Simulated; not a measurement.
Input and command of a plane-wave DFT calculation:

```yaml
crystal:
  lattice:
    - [2.7631047227, 0.0, 0.0]
    - [0.0, 2.7631047227, 0.0]
    - [0.0, 0.0, 8.5910338152]
  atoms:
    - { symbol: Ti, position: [0.0, 0.5, 0.6110365029] }
    - { symbol: Ti, position: [0.5, 0.0, 0.3889634971] }
    - { symbol: Cd, position: [0.0, 0.5, 0.1324039607] }
    - { symbol: Cd, position: [0.5, 0.0, 0.8675960393] }
basis:
  ecutwfc: 420
kpoints:
  mp_grid: { grid: [14, 14, 6] }
hamiltonian:
  xc: pbesol
scf:
  occupations: { method: gaussian, width: 0.1 }
output:
  forces: true
  stress: true
  eigenvalues: true
relax:
  adjacent_minimum: "off"
  f_tol: 0.008
  max_steps: 50
  cell: { stress_tol: 0.08, p_target: 12.0 }
```

```bash
dft run input.yaml --threads 1 --pin off --max-ram 2560MiB --backend cpu --events-out ev --progress --plain --runs-dir out
```

Processor: Arm Neoverse V1, 1 thread, on a host shared with other jobs.

Q: How long does it run, and how much memory does it take?

A: About 89 s on 1 thread of Arm Neoverse V1, with other jobs on the host, peak memory 0.54 GiB. It solves 39 bands at 144 k points (the mesh reduced by symmetry) with about 1297 plane waves (on the last cell), in 34 SCF iterations over 5 ionic steps.
